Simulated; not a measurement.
Runs of the program on Ra. Symmetry: Im-3m, No. 229, cubic system. The conventional cell has a = 5.148 Å, b = 5.148 Å, c = 5.148 Å, α = 90.00°, β = 90.00°, γ = 90.00°. Ra (site symmetry m-3m) has 8 Ra at 4.46 Å as nearest neighbours.

```tsv
task	level	potentials or basis	spin	fixed moment (μB)	cell	k mesh	cutoff (eV)	smearing	other functionals evaluated on the density	optics k mesh	broadening	moments locked	basis error allowed	mesh quality	gap on the mesh (eV)	pressure (GPa)	moment (μB)
elastic constants	PBE	all-electron LAPW, scalar-relativistic	collinear, random start	-	as given	5 × 5 × 5	77	fermi-dirac 0.1 eV	-	-	-	-	0.001 eV/atom	coarse	none	(b)	0.00
elastic constants	PBEsol+D3(BJ)+ATM	all-electron LAPW, scalar-relativistic	collinear, ferromagnetic start	1.0	as given	5 × 5 × 5	77	fermi-dirac 0.1 eV	-	-	-	-	0.001 eV/atom	not flagged	-	-0.8	-
elastic constants	RPBE-LYP	all-electron LAPW, scalar-relativistic	off	-	as given	5 × 5 × 5	71	gaussian 0.05 eV	-	-	-	-	0.002 eV/atom	coarse	none	1.4	-
single point	PBE exchange only	all-electron LAPW, scalar-relativistic	off	-	volume scaled by 1.15	7 × 7 × 7	64	fermi-dirac 0.1 eV	LDA, PBE, PBEsol	-	-	-	0.001 eV/atom	not flagged	none	(a)	-
optical spectrum	r2SCAN+rVV10	all-electron PAW datasets made for the crystal	collinear, random start	-	volume scaled by 1.25	7 × 7 × 7	290	tetrahedron	-	10 × 10 × 10	0.15 eV	-	-	not flagged	none	-	0.00
band structure	PBEsol+D4	all-electron LAPW, scalar-relativistic	collinear, random start, moments held on the sites	-	as given	7 × 7 × 7	72	gaussian 0.05 eV	-	-	-	each atom's moment, at its start value	0.001 eV/atom	not flagged	-	-	0.77
single point	PBE	all-electron LAPW, scalar-relativistic	off	-	as given	4 × 4 × 4	62	fermi-dirac 0.03 eV	-	-	-	-	0.003 eV/atom	coarse	none	0.4	-
```

Problem. Estimate the missing entries.

Solution. (a) 1.3; (b) 0.3.

Caveats: some runs use coarse meshes; spin-orbit coupling is left out, which moves the levels of the heavy elements; the k mesh is thin for a metal, which can move the energy by tens of meV per atom (some runs); the elastic tensor has a negative eigenvalue, so either the cell is unstable as it stands or the mesh is too thin (some runs); pairwise dispersion overbinds metals, which lowers pressure and volume (some runs); the program listed the state as in doubt (some runs); elastic constants of metals need much finer meshes, so these are rough (some runs); the total moment is fixed, so each spin has its own Fermi level (some runs).

A k mesh can miss the band edges, and the runs leave out spin-orbit coupling on Ra.

A gap of «none» marks a metal or a gap under the smearing width.

The runs don't all hold the same shells in valence.

Run times: 7 timed runs behind this needed 1.2 to 90 s of wall time each (median 16 s), on one thread of Intel Xeon Platinum 8375C (Ice Lake). Of these: PBE single point, 1.2 s; RPBE-LYP elastic-constant run, 12 s; PBEsol+D4 band structure, 16 s; PBE elastic-constant run, 26 s. Launch command: `dft run input.yaml --threads 1 --pin off --max-ram 2560MiB --backend cpu --events-out ev --progress --plain --runs-dir out`. Each time covers all that its run computed. The hosts were shared, so the times are rough. The program was a development build.
